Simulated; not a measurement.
## Calculated coordination and ⁷⁹Br quadrupole coupling for CuHgSeBr

Cell: a computed structure from the Materials Project (it need not be an observed phase).

Space group Pmma (No. 51); a = 10.3074, b = 4.3280, c = 9.8233 Å.

| site | Wyckoff | site symmetry | x | y | z |
| --- | --- | --- | --- | --- | --- |
| Cu | 4i | .m. | 0.0990 | 0.0000 | 0.2176 |
| Hg5 | 2f | mm2 | 0.2500 | 0.5000 | 0.7901 |
| Hg6 | 2d | .2/m. | 0.5000 | 0.5000 | 0.5000 |
| Se | 4j | .m. | 0.4977 | 0.5000 | 0.7594 |
| Br13 | 2e | mm2 | 0.7500 | 0.0000 | 0.9777 |
| Br15 | 2e | mm2 | 0.7500 | 0.0000 | 0.5670 |

One atom of each set is listed.

The numbers come from a DFT calculation (r2SCAN, plane waves and PAW, scalar-relativistic, 500 eV cutoff, Γ-centred 3×7×3 k-points, Fermi–Dirac smearing 0.02 eV).

Q(⁷⁹Br) = 308.7 mb.

**Question.** Rank these Br sites by |C_Q|, smallest first.
A. Br15: 2 Cu at 2.63 Å, angle 73°
B. Br13: 2 Cu at 2.47 Å, angle 78°; also 2 Hg at 3.14 Å

**Answer.** A (100 MHz, η = 0.63), B (117 MHz, η = 0.65).

At Br15 V_zz stands upright on the plane of its two bonds (within 1°). At Br13 V_zz points along the bisector of its two bonds (within 1°). Like point charges on the first shell alone (each adding as 1/d³) would give the same order.

The run behind this (16 atoms in its input) took 3.4 min (wall time) on one thread of Arm Neoverse V2. Launch command: `dft run input.yaml --threads 1 --pin off --max-ram 3072MiB --backend cpu --events-out ev --progress --plain --runs-dir out`. The host was shared with other jobs. The program was a development build.
